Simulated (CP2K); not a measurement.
Runs of CP2K 2026.2 on TiSi. Symmetry: Amm2, No. 38, orthorhombic system. The conventional cell has a = 3.799 Å, b = 3.613 Å, c = 4.279 Å, α = 90.00°, β = 90.00°, γ = 90.00°. Ti (site symmetry mm2) has 8 Si at 2.62 to 2.90 Å and 4 Ti at 2.80 Å as nearest neighbours. Around Si (site symmetry mm2) lie 8 Ti at 2.62 to 2.90 Å and 4 Si at 2.80 Å. The cell comes from a database or a generator and needn't be the stable form of this composition.

| task | level | potentials or basis | cell | k mesh | smearing | EPS_DEFAULT | k points reduced by the point group | points a segment of the path (NPOINTS) | bands added on the path | CUTOFF of the grids | gap on the mesh (eV) | pressure (GPa) | largest force (eV/Å) |
| --- | --- | --- | --- | --- | --- | --- | --- | --- | --- | --- | --- | --- | --- |
| band structure | r2SCAN | POTENTIAL_UZH Ti GTH-SCAN-q12, Si GTH-SCAN-q4; TZVP-MOLOPT-SCAN-GTH basis | as given | 7 × 10 × 10 | fermi-dirac 0.0259 eV | 1.0E-9 | yes | 10 | 2 | 675 Ry | none | (a) | 0.05 |
| relaxation of cell and atoms | LDA | GTH_POTENTIALS Ti GTH-PADE-q12, Si GTH-PADE-q4; TZVP-MOLOPT-PBE-GTH basis | relaxed | 6 × 7 × 7 | fermi-dirac 0.05 eV | 1.0E-9 | - | - | - | 450 Ry | none | 0.0 | 0.01 |
| band structure | SCAN | POTENTIAL_UZH Ti GTH-SCAN-q12, Si GTH-SCAN-q4; TZVP-MOLOPT-SCAN-GTH basis | as given | 7 × 10 × 10 | fermi-dirac 0.01 eV | 1.0E-10 | yes | 8 | 6 | 675 Ry | none | -0.1 | - |
| band structure | LDA | GTH_POTENTIALS Ti GTH-PADE-q12, Si GTH-PADE-q4; TZVP-MOLOPT-PBE-GTH basis | as given | 7 × 10 × 10 | fermi-dirac 0.0259 eV | 1.0E-9 | yes | 8 | 6 | 450 Ry | none | (b) | 0.04 |
| band structure | TASK | POTENTIAL_UZH Ti GTH-SCAN-q12, Si GTH-SCAN-q4; TZVP-MOLOPT-SCAN-GTH basis | as given | 7 × 10 × 10 | fermi-dirac 0.01 eV | 1.0E-9 | yes | 10 | 4 | 675 Ry | none | 3.5 | 0.04 |

Alike in all rows: no spin polarisation.

**Question.** Fill in the values left out.

**Answer.** (a) -1.7; (b) -8.2.

Caveats: the basis of atomic orbitals isn't converged, which shifts pressures, moduli and gaps; the forces don't sum to zero, a sign of grid noise (some runs); the potentials were made for another functional, which shifts forces and pressure (some runs).

A k mesh can miss the band edges.

A gap of «none» marks a metal or a gap under the smearing width.

Not every run made on this cell is shown here.

Wall times with 2 atoms in the input: LDA band structure, 66 s; TASK band structure, 3.1 min; r2SCAN band structure, 3.3 min; SCAN band structure, 4.1 min; LDA cell relaxation, 6.2 min. They ran on one thread of Arm Neoverse V2 or Intel Xeon Platinum 8488C (Sapphire Rapids). Launch command of the longest: `OMP_NUM_THREADS=1 cp2k.psmp -i tisi_vcrelax.inp -o tisi_vcrelax.out`. The times give a sense of scale, and aren't a controlled comparison. The hosts were shared with other jobs.
